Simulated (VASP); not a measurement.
BaSnF4:

```
CELL_PARAMETERS angstrom
4.33358 0.00000 0.00000
0.00000 4.33358 0.00000
0.00000 0.00000 11.15427
ATOMIC_POSITIONS crystal
Ba 0.00000 0.50000 0.63493
Ba 0.50000 0.00000 0.36507
Sn 0.00000 0.50000 0.12607
Sn 0.50000 0.00000 0.87393
F 0.00000 0.00000 0.81433
F 0.50000 0.50000 0.81433
F 0.50000 0.50000 0.18567
F 0.00000 0.00000 0.18567
F 0.00000 0.00000 0.50000
F 0.50000 0.50000 0.50000
F 0.00000 0.50000 0.31283
F 0.50000 0.00000 0.68717
```

The cell comes from a database or a generator and needn't be the stable form of this composition.

* Program: VASP 6.6.1
* Task: relaxation of cell and atoms
* Functional: LDA
* Potentials or basis: VASP PAW LDA potentials, release 64 (Ba_sv, Sn_d, F)
* Cutoff: 600 eV
* k mesh: 6 × 6 × 4
* Occupations: gaussian, width 0.03 eV
* Spin: no spin polarisation

At the start: pressure -3.7 GPa; volume 17.46 Å³/atom.

Task: How do energy, volume and symmetry change on relaxing?

Result: Over 28 steps the energy falls by 14.6 meV/atom and the volume is 15.99 Å³/atom (-8.4 %); space group P4/nmm (No. 129, to 0.05 Å).

The path:
| step | energy change (eV) | largest force (eV/Å) | pressure (GPa) | volume (Å³) |
| --- | --- | --- | --- | --- |
| 1 | 0.0000 | 0.3592 | -3.66 | 209.48 |
| 2 | -0.0883 | 1.1380 | 1.16 | 197.61 |
| 3 | -0.1073 | 0.6709 | -0.40 | 200.98 |
| 4 | -0.1490 | 0.1744 | -0.01 | 196.93 |
| 5 | -0.1500 | 0.0869 | 0.09 | 196.14 |
| 6 | -0.1500 | 0.0978 | 0.07 | 196.24 |
| 7 | -0.1524 | 0.0313 | -0.14 | 196.46 |
| 8 | -0.1536 | 0.0779 | -0.43 | 196.75 |
| 9 | -0.1549 | 0.0673 | -0.38 | 196.57 |
| 10 | -0.1574 | 0.0707 | -0.19 | 196.04 |
| 11 | -0.1569 | 0.2111 | 0.16 | 194.96 |
| 12 | -0.1581 | 0.1127 | -0.07 | 195.58 |
| 13 | -0.1596 | 0.0943 | -0.03 | 195.28 |
| 14 | -0.1628 | 0.0805 | 0.03 | 194.38 |
| 15 | -0.1652 | 0.0912 | 0.19 | 192.56 |
| 16 | -0.1678 | 0.0544 | 0.14 | 192.53 |
| 17 | -0.1691 | 0.0548 | 0.09 | 192.48 |
| 18 | -0.1699 | 0.0895 | -0.19 | 192.87 |
| 19 | -0.1699 | 0.0925 | -0.20 | 192.89 |
| 20 | -0.1704 | 0.0844 | -0.19 | 192.88 |
| 21 | -0.1717 | 0.0593 | -0.19 | 192.83 |
| 22 | -0.1735 | 0.0341 | -0.17 | 192.72 |
| 23 | -0.1732 | 0.1203 | -0.10 | 192.52 |
| 24 | -0.1740 | 0.0732 | -0.13 | 192.63 |
| 25 | -0.1749 | 0.0171 | -0.09 | 192.19 |
| 26 | -0.1750 | 0.0107 | -0.08 | 191.98 |
| 27 | -0.1750 | 0.0264 | 0.07 | 191.68 |
| 28 | -0.1750 | 0.0097 | -0.02 | 191.83 |

Final structure:
```
CELL_PARAMETERS angstrom
4.25675 0.00000 0.00000
0.00000 4.25675 0.00000
0.00000 0.00000 10.58665
ATOMIC_POSITIONS crystal
Ba 0.00000 0.50000 0.63831
Ba 0.50000 0.00000 0.36169
Sn 0.00000 0.50000 0.11492
Sn 0.50000 0.00000 0.88508
F 0.00000 0.00000 0.82156
F 0.50000 0.50000 0.82156
F 0.50000 0.50000 0.17844
F 0.00000 0.00000 0.17844
F 0.00000 0.00000 0.50000
F 0.50000 0.50000 0.50000
F 0.00000 0.50000 0.31110
F 0.50000 0.00000 0.68890
```

The LDA cell relaxation behind this (12 atoms in its input) needed 45 min of wall time on 4 MPI ranks of AMD EPYC 7R13 (Zen 3). The command was `mpirun -np 4 vasp_std > vasp.out`. The host was shared with other jobs.
